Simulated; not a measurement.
# InPt₃ under pressure: fit and missing row

InPt₃, Pm-3m, a = 3.993 Å. The structure is a COD entry; whether it is the stable form wasn't checked. The program: PBEsol, PAW, 420 eV, Γ-centred 10×10×10 mesh on 4 atoms, Gaussian smearing 0.10 eV; no spin polarisation. Cell and atoms are relaxed at each pressure, and no other structure is tried, so the rows at high pressure may lie past a change of phase.

```tsv
V (Å³/atom)	P (GPa)
?	59.99
14.391	29.98
15.040	15.00
15.410	8.00
15.713	2.99
15.915	-0.02
16.131	-3.00
```

Question: Take V0 = 15.915 Å³/atom, count pressures from its P0 = -0.02 GPa, fit the third-order Birch–Murnaghan form to the other rows, and predict the missing volume.

Answer: With the Eulerian strain f = ½[(V0/V)^(2/3) − 1] and y = (P − P0)/[3f(1 + 2f)^(5/2)], the form is the line y = B0 + 1.5 B0 (B0′ − 4) f. Rows (f, y): 0.03470, 243.7; 0.01921, 237.2; 0.01086, 233.3; 0.00428, 229.5; -0.00447, 227.3. Means f = 0.01292, y = 234.20; Σ(Δf)² = 0.0008952, ΣΔfΔy = 0.3882; the slope is their ratio. y = 228.6 + 433.7 f GPa, so B0 = 228.6 GPa and B0′ = 4 + 2 × (433.7)/(3 × 228.6) = 5.26. P = 59.99 GPa is met at f = 0.05940 (y = 254.36), so V = V0 (1 + 2f)^(−3/2) = 13.449 Å³/atom. The run gave 13.446 Å³/atom, so the fit is 0.003 Å³/atom too high, a small miss on the scale of the series. The form still works here, 91 % of the fitted range beyond its end.

The mesh isn't the same in all rows (10×10×10, 12×12×12). Spin–orbit coupling is left out, which can shift energies with elements as heavy as these.

Timing: 7 of the runs behind this (inputs of 4 atoms) took 7.3 to 42 s of wall time each (median 28 s), on 1 to 4 threads of Arm Neoverse V2. Among them: PBEsol cell relaxation, 7.3 s on 4 threads. Launch command of the longest: `dft run input.yaml --threads 1 --pin off --max-ram 2560MiB --backend cpu --events-out ev --progress --plain --runs-dir out`. The hosts were shared with other jobs. The program was a development build.
